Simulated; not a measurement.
Input and command of a calculation (plane waves; scalar-relativistic PAW potentials unless the input names others):

```yaml
crystal:
  lattice:
    - [2.0651114676, 1.1922926617, 9.5383163021]
    - [-2.0651114676, 1.1922926617, 9.5383163021]
    - [0.0, -2.3845853234, 9.538316302]
  atoms:
    - { symbol: Bi, position: [0.4002411096, 0.4002411096, 0.4002411096] }
    - { symbol: Bi, position: [0.5997588904, 0.5997588904, 0.5997588904] }
    - { symbol: Se, position: [0.0, 0.0, 0.0] }
    - { symbol: Se, position: [0.2116492651, 0.2116492651, 0.2116492651] }
    - { symbol: Se, position: [0.7883507349, 0.7883507349, 0.7883507349] }
basis:
  ecutwfc: "30 meV"
kpoints:
  mp_grid: { grid: [12, 12, 12] }
hamiltonian:
  xc: pbesol
scf:
  occupations: { method: gaussian, width: 0.01 }
  max_iter: 75
output:
  forces: true
  eigenvalues: true
  stress: true
```

```bash
dft run input.yaml --threads 2 --pin off --max-ram 7168MiB --backend cpu --events-out ev --progress --plain --runs-dir out
```

Q: Will this input run?

A: The program refuses it, because of a cutoff in the wrong unit (basis.ecutwfc: 420 → "30 meV"). With the sound run's settings it is accepted.

Abridged log:
```
Error: inconsistent input (basis.ecutwfc, kpoints): the smallest per-k basis holds n_pw = 0 plane waves (k-point 1, counted from 0 among those solved) but the deck needs at least 40 band(s) per channel, and no run solves more bands than the smallest per-k basis has plane waves; raise basis.ecutwfc until the smallest per-k basis, which caps the automatic band count, holds at least 40 plane waves
```